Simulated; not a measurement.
**Si2Mo: the effect of functional**

Crystal: Si2Mo.

```
Mo Si
1.0
    -1.63138    1.63138    4.00759
     1.63138   -1.63138    4.00759
     1.63138    1.63138   -4.00759
Mo Si
1 2
Direct
  0.00000 0.00000 0.00000
  0.66700 0.66700 0.00000
  0.33300 0.33300 0.00000
```

The cell isn't the ideal one: volume scaled by 1.06.

Alike in all runs:

| Item | Value |
| --- | --- |
| Program | unnamed code |
| Task | single point |
| Potentials or basis | all-electron LAPW, scalar-relativistic |
| Cutoff | 195 eV (chosen from the basis error) |
| Basis error allowed | 0.002 eV/atom |
| k mesh | 12 × 12 × 12 |
| Occupations | fermi-dirac, width 0.05 eV |
| Spin | no spin polarisation |

```csv
functional,pressure (GPa),largest force (eV/Å)
LDA,-16.3,0.46
PBEsol,?,?
r2SCAN,-12.5,0.45
```

**Question.** What does the run with functional PBEsol give?

**Answer.** Pressure -13.4 GPa; largest force 0.41 eV/Å.

Timing: 3 timed runs behind this (inputs of 3 atoms) took 12 to 21 s of wall time each, on 2 threads of Intel Xeon Platinum 8488C (Sapphire Rapids). The hosts were shared, and the program was a development build.
